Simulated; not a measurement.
Write the native input for the program that does the following.

| Item | Value |
| --- | --- |
| Task | single point |
| Functional | PBE |
| Potentials or basis | all-electron LAPW, scalar-relativistic |
| Cutoff | 232 eV (chosen from the basis error) |
| Basis error allowed | 0.001 eV/atom |
| k mesh | 8 × 8 × 8 |
| Occupations | gaussian, width 0.02 eV |
| Spin | collinear spin, ferromagnetic start |
| Starting moments | [0.0, 4.0] μB |

Crystal: MnSe.

```
CELL_PARAMETERS angstrom
0.00000 2.73429 2.73429
2.73429 0.00000 2.73429
2.73429 2.73429 0.00000
ATOMIC_POSITIONS crystal
Se 0.50000 0.50000 0.50000
Mn 0.00000 0.00000 0.00000
```

The cell is a database's computed one.

One way to write it, as run:

input.yaml

```yaml
crystal:
  lattice:
    - [0.0, 2.7342916492, 2.7342916492]
    - [2.7342916492, 0.0, 2.7342916492]
    - [2.7342916492, 2.7342916492, 0.0]
  atoms:
    - { symbol: Se, position: [0.5, 0.5, 0.5] }
    - { symbol: Mn, position: [0.0, 0.0, 0.0], spin: 4.0 }
kpoints:
  mp_grid: { grid: [8, 8, 8] }
scf:
  occupations: { method: gaussian, width: 0.02 }
hamiltonian:
  xc: pbe
  pseudopotentials: { kind: all_electron, lapw: { basis_error: 0.001 } }
magnetization:
  spin_polarized: true
output:
  forces: true
  stress: true
  eigenvalues: true
```

Potentials or basis: all-electron LAPW, scalar-relativistic.

Run with:

```bash
$ dft run input.yaml --threads 2 --pin off --max-ram 6144MiB --backend cpu --events-out ev --progress --plain --runs-dir out
```

Results of the run:

```yaml
Pressure: -2.5 GPa
Band_gap_on_the_k_mesh: none (metal or under the smearing width)
Net_moment: 4.70 μB per cell
Absolute_moment: 4.70 μB per cell
Site_moments: Se +0.12; Mn +4.42 μB
```

Caveat: a cell with one magnetic atom can't hold antiferromagnetic order, which such compounds often take; semilocal functionals often make such compounds metallic where correlation or magnetic order opens a gap, which also shifts bond lengths.

Wall time 9.6 s on 2 threads of Arm Neoverse V1, with other jobs on the host, peak memory 0.39 GiB.
